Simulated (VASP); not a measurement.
# BaO2 (I4/mmm) in VASP: density of states with LDA

Aim: the density of states of BaO2 with LDA.

Program: VASP 6.6.1. These are calculated values, not measurements. Logs are shortened: lines on timing, memory, paths and dates and some standing lists are left out, and cuts for length are marked.

### 1 The structure

It takes space group I4/mmm (No. 139, tetragonal). The conventional cell has a = 3.802 Å, b = 3.802 Å, c = 6.779 Å, α = 90.00°, β = 90.00°, γ = 90.00°. Ba (site symmetry 4/mmm) has 10 O at 2.65 to 2.79 Å as nearest neighbours. O (site symmetry 4mm) is surrounded by 1 O at 1.48 Å.

### 2 Density of states, LDA, spin-orbit coupling, no magnetisation

File run.py:

```python
from ase.calculators.vasp import Vasp
from ase.dft.dos import DOS
from ase.spacegroup import crystal

atoms = crystal(
    ['Ba', 'O'],
    basis=[[0.0, 0.0, 0.0], [0.5, 0.5, 0.1093]],
    spacegroup=139,
    setting=1,
    cellpar=[3.8016, 3.8016, 6.7786, 90.0, 90.0, 90.0],
    primitive_cell=True,
)
calc = Vasp(
    directory='calc',
    xc='lda',
    pp='LDA',
    setups='recommended',
    prec='Accurate',
    encut=520,
    ediff=1e-07,
    ismear=0,
    sigma=0.05,
    lreal=False,
    lasph=True,
    nelm=80,
    algo='Fast',
    isif=2,
    lwave=False,
    lcharg=False,
    lorbit=10,
    lsorbit=True,
    gga_compat=False,
    kpts=[7, 7, 7],
    gamma=True,
)
atoms.calc = calc

print('energy (eV):', atoms.get_potential_energy())
print('free energy (eV):', atoms.get_potential_energy(force_consistent=True))
print('forces (eV/A):')
print(atoms.get_forces())
print('stress (eV/A^3, Voigt):', atoms.get_stress())
print('Fermi level (eV):', calc.get_fermi_level())
dos = DOS(calc, width=0.2, window=(-10, 10), npts=201)
print('E - E_F (eV), DOS (1/eV)')
for e, g in zip(dos.get_energies(), dos.get_dos()):
    print(f'{e:8.3f} {g:10.4f}')
```

Potentials or basis: VASP PAW LDA potentials, release 64 (Ba_sv, O).

Run with:

```bash
$ python run.py
```

The log of the run:

```text
energy (eV): -19.66974649
free energy (eV): -19.66974649
forces (eV/A):
[[-0.0000000e+00 -0.0000000e+00  0.0000000e+00]
 [ 1.8300000e-06  1.1100000e-06 -2.7069862e-01]
 [-1.8300000e-06 -1.1100000e-06  2.7069862e-01]]
stress (eV/A^3, Voigt): [ 1.46750756e-02  1.46750670e-02  2.13597451e-02  5.35209408e-08
  3.72430850e-08 -4.45643752e-08]
Fermi level (eV): 2.51008683
E - E_F (eV), DOS (1/eV)
 -10.000     0.2715
  -9.900     0.0837
  -9.800     0.0180
  -9.700     0.0026
  -9.600     0.0002
  -9.500     0.0000
  -9.400     0.0000
  -9.300     0.0000
  -9.200     0.0000
  -9.100     0.0000
  -9.000     0.0000
  -8.900     0.0000
  -8.800     0.0000
  -8.700     0.0000
  -8.600     0.0000
  -8.500     0.0000
  -8.400     0.0000
  -8.300     0.0000
  -8.200     0.0000
  -8.100     0.0000
  -8.000     0.0000
  -7.900     0.0000
  -7.800     0.0000
  -7.700     0.0000
  -7.600     0.0000
  -7.500     0.0000
  -7.400     0.0000
  -7.300     0.0000
  -7.200     0.0001
  -7.100     0.0012
  -7.000     0.0081
  -6.900     0.0361
  -6.800     0.1123
  -6.700     0.2597
  -6.600     0.4799
  -6.500     0.7665
  -6.400     1.1111
  -6.300     1.4708
  -6.200     1.8281
  -6.100     2.2537
  -6.000     2.7256
  -5.900     3.0618
  -5.800     3.1744
  -5.700     3.1977
  -5.600     3.3100
  -5.500     3.6248
  -5.400     4.0330
  -5.300     4.0778
  -5.200     3.6950
  -5.100     3.8197
  -5.000     4.9927
  -4.900     6.0626
  -4.800     5.8748
  -4.700     5.1263
  -4.600     4.9183
  -4.500     5.0219
  -4.400     4.7252
  -4.300     4.0584
  -4.200     3.6727
  -4.100     4.0818
  -4.000     5.0715
  -3.900     5.9140
  -3.800     5.8925
  -3.700     4.7441
  -3.600     3.1317
  -3.500     1.8851
  -3.400     1.0730
  -3.300     0.5007
  -3.200     0.1647
  -3.100     0.0360
  -3.000     0.0092
  -2.900     0.0221
  -2.800     0.0679
  -2.700     0.1418
  -2.600     0.2353
  -2.500     0.3921
  -2.400     0.6675
  -2.300     0.9832
  -2.200     1.1289
  -2.100     1.0538
  -2.000     1.0291
  -1.900     1.3058
  -1.800     1.7971
  -1.700     2.2208
  -1.600     2.5001
  -1.500     2.8154
  -1.400     3.1838
  -1.300     3.4082
  -1.200     3.4962
  -1.100     3.8315
  -1.000     4.7708
  -0.900     6.1264
  -0.800     7.3676
  -0.700     8.1115
  -0.600     8.0661
  -0.500     6.8898
  -0.400     4.7147
  -0.300     2.4434
  -0.200     0.9246
  -0.100     0.2481
   0.000     0.0458
   0.100     0.0056
   0.200     0.0005
   0.300     0.0000
   0.400     0.0000
   0.500     0.0000
   0.600     0.0000
   0.700     0.0000
   0.800     0.0000
   0.900     0.0000
   1.000     0.0000
   1.100     0.0000
   1.200     0.0002
   1.300     0.0020
   1.400     0.0101
   1.500     0.0310
   1.600     0.0585
   1.700     0.0719
   1.800     0.0747
   1.900     0.1052
   2.000     0.1807
   2.100     0.2759
   2.200     0.3511
   2.300     0.3707
   2.400     0.3760
   2.500     0.5801
   2.600     1.2382
   2.700     2.2741
   2.800     3.1159
   2.900     3.2676
   3.000     2.9395
   3.100     2.6761
   3.200     2.7037
   3.300     2.9206
   3.400     2.9911
   3.500     2.6060
   3.600     2.0770
   3.700     1.9556
   3.800     2.2996
   3.900     2.8811
   4.000     3.4131
   4.100     3.5029
   4.200     3.0494
   4.300     2.4953
   4.400     2.1527
   4.500     1.9382
   4.600     1.8599
   4.700     2.0241
   4.800     2.3370
   4.900     2.5792
   5.000     2.6777
   5.100     2.6850
   5.200     2.9277
   5.300     3.9038
   5.400     5.3014
   5.500     5.9638
   5.600     5.5667
   5.700     4.9344
   5.800     4.4029
   5.900     3.6720
   6.000     2.9321
   6.100     2.7586
   6.200     3.1846
   6.300     3.7512
   6.400     4.3087
   6.500     4.8911
   6.600     5.3025
   6.700     5.4821
   6.800     5.8532
   6.900     6.6985
   7.000     7.4130
   7.100     7.2702
   7.200     6.4753
   7.300     5.5599
   7.400     4.5883
   7.500     3.6087
   7.600     2.9577
   7.700     2.7937
   7.800     2.7927
   7.900     2.6450
   8.000     2.4730
   8.100     2.4941
   8.200     2.6953
   8.300     2.8401
   8.400     2.6853
   8.500     2.4203
   8.600     2.5087
   8.700     2.8654
   8.800     2.9240
   8.900     2.6048
   9.000     2.3581
   9.100     2.3780
   9.200     2.4064
   9.300     2.1423
   9.400     1.6013
   9.500     1.1019
   9.600     0.8904
   9.700     0.8262
   9.800     0.6593
   9.900     0.4415
  10.000     0.3484
```

Run time: 16 min. Hardware: 1 thread of Intel Xeon 6975P-C (Granite Rapids), shared host; peak memory 0.53 GiB.

Results:

```
Free energy                                           : -19.6697 eV
Pressure                                              : -2.7 GPa
Largest force                                         : 0.271 eV/Å
Valence electrons inside the program's atomic spheres : Ba 7.93; O 4.90
```

Forces in eV/Å, atoms in the order of the input:
```
Ba   0.000  0.000  0.000
O    0.000  0.000 -0.271
O    0.000  0.000  0.271
```
